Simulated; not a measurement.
A (110) slab of Ta$_{2}$Si (I4/mcm (No. 140)), 12 planes, outer planes Si (top) and Ta (bottom), with 18 atoms (Ta12Si6) in a surface cell of A = 22.256 Å², as cut from the bulk:

```
CELL_PARAMETERS angstrom
5.06285 0.00000 0.00000
-2.51173 4.39587 0.00000
0.00000 0.00000 27.37746
ATOMIC_POSITIONS crystal
Ta 0.25000 0.75000 0.27395
Ta 0.58668 0.41332 0.32619
Ta 0.91332 0.08668 0.32619
Ta 0.25000 0.75000 0.37843
Si 0.25000 0.25000 0.40616
Si 0.75000 0.75000 0.40616
Ta 0.75000 0.25000 0.43389
Ta 0.08668 0.91332 0.48614
Ta 0.41332 0.58668 0.48614
Ta 0.75000 0.25000 0.53838
Si 0.75000 0.75000 0.56611
Si 0.25000 0.25000 0.56611
Ta 0.25000 0.75000 0.59384
Ta 0.58668 0.41332 0.64608
Ta 0.91332 0.08668 0.64608
Ta 0.25000 0.75000 0.69832
Si 0.25000 0.25000 0.72605
Si 0.75000 0.75000 0.72605
```

These are results of DFT PBE, scalar-relativistic, plane waves, PAW, not measurements. Settings: cutoff 420 eV, Γ-centred mesh 8×8×1 on the computed 18-atom cell, Gaussian smearing of 0.10 eV; no spin polarisation. The cell repeats along c with a dipole correction in the vacuum.

Against the same 18 atoms in the bulk, the slab as cut lies 9.454 eV higher and the relaxed slab 8.827 eV higher.

Question: Work out the surface energy before and after relaxation.

Answer: The slab has two faces, so γ = (E_slab − N·E_bulk)/(2A), the mean of both. As cut: 9.454/(2 × 22.256) = 0.2124 eV/Å², and 1 eV/Å² = 16.02 J/m², so γ = 3.40 J/m². Relaxed: 8.827/(2 × 22.256) = 0.1983 eV/Å² = 3.18 J/m². Relaxation recovers 7 % of the cost of cutting.

Question: What is the ideal work of this cut, per area?

Answer: Griffith's ideal work is 2γ: 6.81 J/m² if the new faces stay rigid, 6.35 J/m² if they relax. Other cuts parallel to this plane can cost less. One thickness was run, 12 planes, so γ can still shift with it.

Wall-clock times, where recorded: PBE cell relaxation (6 atoms), 77 s on 2 threads of Arm Neoverse V1; PBE single point (2 runs, 6 to 18 atoms), 19 s to 4 min each on 2 threads of Intel Xeon at 2.5 GHz (Skylake/Cascade Lake); PBE relaxation (18 atoms), 16 min on 2 threads of Intel Xeon at 2.5 GHz (Skylake/Cascade Lake). Launch command: `dft run input.yaml --threads 2 --pin off --max-ram 5120MiB --backend cpu --events-out ev --progress --plain --runs-dir out`. The times give a sense of scale, and aren't a controlled comparison. The hosts were shared with other jobs. The program was a development build.
